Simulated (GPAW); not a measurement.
A run of GPAW 26.7.0 is set up as follows.

File run.py:

```python
from ase import Atoms
from ase.filters import FrechetCellFilter
from ase.io import write
from ase.optimize import BFGS
from ase.units import GPa
from gpaw import GPAW, PW, setup_paths

setup_paths.insert(0, '.')

atoms = Atoms(['Cu', 'Cu'],
              cell=[[1.21846369, -3.9763780104, 0.0],
                    [1.21846369, 3.9763780104, 0.0],
                    [0.0, 0.0, 2.4754955235]],
              scaled_positions=[[0.86613335, 0.13386665, 0.75],
                                [0.13386665, 0.86613335, 0.25]],
              pbc=True)

calc = GPAW(mode=PW(600),
            xc='PBEsol',
            kpts={'size': (8, 8, 7), 'gamma': True},
            occupations={'name': 'fermi-dirac', 'width': 0.05},
            nbands=23,
            convergence={'density': 1e-05, 'forces': 0.0001},
            maxiter=150,
            txt='gpaw.txt')
atoms.calc = calc
opt = BFGS(FrechetCellFilter(atoms, scalar_pressure=5 * GPa), trajectory='relax.traj', logfile='-')
done = opt.run(fmax=0.02, steps=60)
calc.write('gs.gpw')
write('result.traj', atoms)
print('Converged:', done)
print('Cell:', atoms.cell.cellpar().round(4))
print('Volume:', round(atoms.get_volume(), 4))
print(atoms.get_scaled_positions().round(5))
```

Potentials or basis: PAW data sets generated in the run's folder for this functional, pw.

Command:

```sh
$ gpaw-setup -f PBEsol Cu
$ OMP_NUM_THREADS=1 python run.py
```

Problem. Estimate the space group after relaxing (to 0.05 Å).

Solution. Cmcm (No. 63).

Problem. Estimate the relaxed volume.

Solution. 11.65 Å³/atom.

Problem. What does it give for the relaxed cell?

Solution. a = 4.107 Å, b = 4.107 Å, c = 2.464 Å, α = 90.00°, β = 90.00°, γ = 145.90°.

Stress tensor (GPa, compression positive):
```
4.91 0.00 0.00
0.00 4.83 0.00
0.00 0.00 5.07
```

Caveat: the k mesh is coarse (spacing up to 0.36 Å⁻¹), so the values aren't converged; with this Cu data set, volumes or pressures lay over 1.5 % or 2 GPa off other programs in two to four cells of ten; the real-space grid changes only in steps as the cell moves; the program warned that so skewed a cell can give wrong results.

Time and hardware: the PBEsol cell relaxation behind this (2 atoms in its input) needed 4.6 min of wall time on one thread of Arm Neoverse V1. The host was shared, so the time is rough.
